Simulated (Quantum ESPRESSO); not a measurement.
Runs of Quantum ESPRESSO 7.5 on TaRu. It takes space group Cmmm (No. 65, orthorhombic). Conventional cell: a = 3.308 Å, b = 4.683 Å, c = 4.162 Å, α = 90.00°, β = 90.00°, γ = 90.00°. Ta (site symmetry mmm) is surrounded by 4 Ru at 2.66 Å and 4 Ta at 2.87 Å. Ru (site symmetry mmm) is surrounded by 4 Ta at 2.66 Å and 4 Ru at 2.87 Å. The cell comes from a database or a generator and needn't be the stable form of this composition.

| task | level | potentials or basis | cell | k mesh | cutoff (eV) | SCF threshold | symmetry | form of the LDA correlation | mesh quality | gap on the mesh (eV) | pressure (GPa) | V0 of scaled cells (Å³/atom) | B0 (GPa) |
| --- | --- | --- | --- | --- | --- | --- | --- | --- | --- | --- | --- | --- | --- |
| band structure | PBEsol | GBRV 1.5 PBEsol | as given | 10 × 10 × 7 | 762 | 4e-10 Ry | - | - | not flagged | none | -9.0 | - | - |
| single point | PBEsol | GBRV 1.5 PBEsol | as given | 10 × 10 × 7 | 762 | 4e-10 Ry | - | - | not flagged | none | -9.0 | - | - |
| single point | PBEsol | GBRV 1.5 PBEsol | atoms moved at random, drawn with an rms of 0.05 Å | 10 × 10 × 7 | 762 | 4e-10 Ry | - | - | not flagged | none | -8.6 | - | - |
| equation of state | PBEsol | GBRV 1.5 PBEsol | as given | 10 × 10 × 7 | 762 | 4e-10 Ry | - | - | not flagged | - | - | (a) | 264 |
| equation of state | r2SCAN | SG15 PBE 1.2 | as given | 4 × 4 × 3 | 1020 | 1e-08 Ry | off | - | coarse | - | - | (b) | 271 |
| equation of state | LDA | GBRV 1.5 LDA | as given | 10 × 10 × 7 | 762 | 4e-10 Ry | - | PZ81 | not flagged | - | - | 15.23 | 277 |

Alike in all rows: no spin polarisation; smearing fermi-dirac 0.05 eV.

Problem. Fill in the values left out.

Solution. (a) 15.54; (b) 15.33.

Caveats: some runs use coarse meshes; the cell was scaled at fixed shape and fractional positions, which overstates the stiffness of a crystal with free parameters, most of all of layers and chains (some runs); spin-orbit coupling is left out, which moves the levels of the heavy elements (some runs); the potentials were made for another functional, which shifts forces and pressure (some runs).

A k mesh can miss the band edges, and the runs leave out spin-orbit coupling on Ru, Ta.

A gap of «none» marks a metal or a gap under the smearing width.

Wall time of the runs with 2 atoms in the input: PBEsol band structure, 36 s; PBEsol single point (2 runs), 26 to 66 s each; PBEsol equation of state, 3.2 min; LDA equation of state, 3.3 min; r2SCAN equation of state, 7.1 min. They ran on 2 MPI ranks of Arm Neoverse V2. Launch command of the longest: `OMP_NUM_THREADS=1 mpirun -n 2 pw.x -nk 2 -in pw.in > pw.out`. This isn't a like-for-like benchmark. The hosts were shared with other jobs, which can slow a run.
